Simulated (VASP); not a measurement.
# ZrO2 (Fm-3m) in VASP: a series of runs, part 2 of 2

VASP 6.6.1.

## 3. Relaxation of cell and atoms, r2SCAN+rVV10

File INCAR:

```
SYSTEM = ZrO2
ALGO = Normal ; BPARAM = 11.95
CPARAM = 0.0093 ; EDIFF = 1E-7
EDIFFG = -0.005 ; ENCUT = 600
IBRION = 2 ; ISIF = 3
ISMEAR = 0 ; IVDW_NL = 2
LASPH = .True. ; LCHARG = .False.
LMIXTAU = .True. ; LREAL = .False.
LUSE_VDW = .True. ; LWAVE = .False.
METAGGA = R2SCAN ; NELM = 60
NSW = 90 ; PREC = Accurate
SIGMA = 0.02
```

File KPOINTS:

```
k-points
0
Gamma
  8 8 8
  0 0 0
```

File POSCAR:

```
ZrO2
1.0
    0.0000000000      2.5450727100      2.5450727100
    2.5450727100      0.0000000000      2.5450727100
    2.5450727100      2.5450727100      0.0000000000
Zr O
1 2
Direct
    0.0000000000      0.0000000000      0.0000000000
    0.2500000000      0.2500000000      0.2500000000
    0.7500000000      0.7500000000      0.7500000000
```

Potentials or basis: VASP PAW PBE potentials, release 64 (Zr_sv, O).

Launch:

```
> cat potpaw_PBE.64/Zr_sv/POTCAR potpaw_PBE.64/O/POTCAR > POTCAR
> mpirun -np 1 vasp_std > vasp.out
```

OUTCAR:

```text
SYSTEM = ZrO2
   BPARAM = 11.95
   EDIFF = 1E-7
   EDIFFG = -0.005
   ENCUT = 600
   IBRION = 2
   ISIF = 3
   ISMEAR = 0
   IVDW_NL = 2
   LASPH = .True.
   LREAL = .False.
   METAGGA = R2SCAN
   NELM = 60
   NSW = 90
   PREC = Accurate

 ion  position               nearest neighbor table
   1  0.000  0.000  0.000-   3 2.20   3 2.20   3 2.20   2 2.20   3 2.20   2 2.20   2 2.20   2 2.20

   2  0.250  0.250  0.250-   1 2.20   1 2.20   1 2.20   1 2.20
   3  0.750  0.750  0.750-   1 2.20   1 2.20   1 2.20   1 2.20

  LATTYP: Found a face centered cubic cell.
 ALAT       =     5.0901454200

  Lattice vectors:

 A1 = (   0.0000000000,   2.5450727100,   2.5450727100)
 A2 = (   2.5450727100,   0.0000000000,   2.5450727100)
 A3 = (   2.5450727100,   2.5450727100,   0.0000000000)

Analysis of symmetry for initial positions (statically):
=====================================================================
 Subroutine PRICEL returns:
 Original cell was already a primitive cell.

 Routine SETGRP: Setting up the symmetry group for a
 face centered cubic supercell.

 Subroutine GETGRP returns: Found 48 space group operations
 (whereof 48 operations were pure point group operations)
 out of a pool of 48 trial point group operations.

The static configuration has the point symmetry O_h .

Analysis of symmetry for dynamics (positions and initial velocities):
=====================================================================
 Subroutine PRICEL returns:
 Original cell was already a primitive cell.

 Routine SETGRP: Setting up the symmetry group for a
 face centered cubic supercell.

 Subroutine GETGRP returns: Found 48 space group operations
 (whereof 48 operations were pure point group operations)
 out of a pool of 48 trial point group operations.

The dynamic configuration has the point symmetry O_h .

 Subroutine INISYM returns: Found 48 space group operations
[... 131 lines left out ...]
   LRPA    =     F    only Hartree local field effects (RPA)
 conjugate gradient relaxation of ions
 non-spin polarized calculation
 Gauss-broadening in eV      SIGMA  =   0.02
  energy-cutoff  :      600.00
  volume of cell :       32.97
 maximum number of plane-waves:      1124
 NGX is ok and might be reduce to    30
   NGX = 15   NGY = 15   NGZ = 15

--------------------------------------- Ionic step        1  -------------------------------------------

 number of electron      23.9999995 magnetization

 Free energy of the ion-electron system (eV)
  ---------------------------------------------------
  ext. energy  EPLUGINS =         0.00000000
  ---------------------------------------------------
  free energy    TOTEN  =       -45.34065947 eV

  energy without entropy =      -45.34065947  energy(sigma->0) =      -45.34065947

------------------------ aborting loop because EDIFF is reached ----------------------------------------

  FORCE on cell =-STRESS in cart. coord.  units (eV):
  Direction    XX          YY          ZZ          XY          YZ          ZX
  --------------------------------------------------------------------------------------
  -------------------------------------------------------------------------------------
  Total       -0.2962749     -0.2962749     -0.2962749     -0.0000000      0.0000000      0.0000000
  in kB      -14.3970962    -14.3970962    -14.3970962     -0.0000000      0.0000000      0.0000000
  external PRESSURE =     -14.3970962 kB  Pullay stress =       0.0000000 kB
[... 61 lines left out ...]
--------------------------------------- Ionic step        3  -------------------------------------------

 number of electron      23.9999996 magnetization

 Free energy of the ion-electron system (eV)
  ---------------------------------------------------
  ext. energy  EPLUGINS =         0.00000000
  ---------------------------------------------------
  free energy    TOTEN  =       -45.34149904 eV

  energy without entropy =      -45.34149904  energy(sigma->0) =      -45.34149904

 E-fermi :   7.1614     XC(G=0): -12.6238

 val. band max:        6.9643416549   @ k =   0.5000   0.5000   0.0000
 cond. band min:      10.8415840871   @ k =   0.0000   0.0000   0.0000
 fundamental gap:      3.8772424322
 Fermi energy:         7.1614312461

 k-point     1 :       0.0000    0.0000    0.0000
  band No.  band energies     occupation
      1     -42.5699      2.00000
      2     -19.6687      2.00000
      3     -19.6687      2.00000
      4     -19.6687      2.00000
      5     -12.2619      2.00000
      6      -9.7040      2.00000
[... 433 lines left out ...]
      3     -19.9702      2.00000
      4     -19.7827      2.00000
      5     -10.8881      2.00000
      6     -10.2413      2.00000
[... 8 lines left out ...]
     15      13.7025      0.00000
     16      14.9003      0.00000

 [... further k-points ...]

------------------------ aborting loop because EDIFF is reached ----------------------------------------

  FORCE on cell =-STRESS in cart. coord.  units (eV):
  Direction    XX          YY          ZZ          XY          YZ          ZX
  --------------------------------------------------------------------------------------
  -------------------------------------------------------------------------------------
  Total       -0.0018557     -0.0018557     -0.0018557      0.0000000      0.0000000     -0.0000000
  in kB       -0.0906851     -0.0906851     -0.0906851      0.0000000      0.0000000     -0.0000000
  external PRESSURE =      -0.0906851 kB  Pullay stress =       0.0000000 kB
[... 18 lines left out ...]
  FREE ENERGIE OF THE ION-ELECTRON SYSTEM (eV)
  ---------------------------------------------------
  free  energy   TOTEN  =       -45.3414990384 eV

  energy  without entropy=      -45.3414990384  energy(sigma->0) =      -45.34149904

 reached required accuracy - stopping structural energy minimisation
```

Run time: 5.4 min. Hardware: 1 thread of Intel Xeon Platinum 8375C at 2.90GHz (Ice Lake), shared host; peak memory 0.3 GiB.

What came out:

- Free energy: -45.3415 eV
- Relaxed volume: 10.93 Å³/atom
- Relaxed cell: a = 3.593 Å, b = 3.593 Å, c = 3.593 Å, α = 60.00°, β = 60.00°, γ = 60.00°
- Space group after relaxing (to 0.05 Å): Fm-3m (No. 225)
- Energy gained by relaxing: 0.3 meV/atom
- Ionic steps: 3
- Pressure after relaxing: 0.0 GPa
- Band gap on the k mesh: 3.88 eV, indirect (least direct gap 4.27 eV)

Step by step:
```csv
step,energy change (eV),largest force (eV/Å),pressure (GPa),volume (Å³)
1,0.0000,0.0000,-1.44,32.97
2,0.0012,0.0000,2.32,32.50
3,-0.0008,0.0000,-0.01,32.79
```

Final structure:
```xyz
3
Lattice="0.0000 2.5403 2.5403 2.5403 0.0000 2.5403 2.5403 2.5403 0.0000" Properties=species:S:1:pos:R:3 pbc="T T T"
Zr    0.0000    0.0000    0.0000
O     1.2702    1.2702    1.2702
O     3.8105    3.8105    3.8105
```

Levels at points of the mesh, in eV from the valence-band top:
```
           k point  band 10  band 11  band 12  band 13  band 14  band 15
(0.00, 0.00, 0.00)    -0.55    -0.55    -0.55     3.88     3.88     7.11
(0.50, 0.00, 0.00)    -2.51    -1.69    -1.69     4.50     4.50     6.68
(0.50, 0.50, 0.00)    -1.53    -1.53     0.00     4.27     5.28     6.44
```

Caveat: the PAW data sets were made with another functional, which shifts forces and pressure a little. r2SCAN opens gaps a little over a GGA but as a rule still falls short of measured ones.
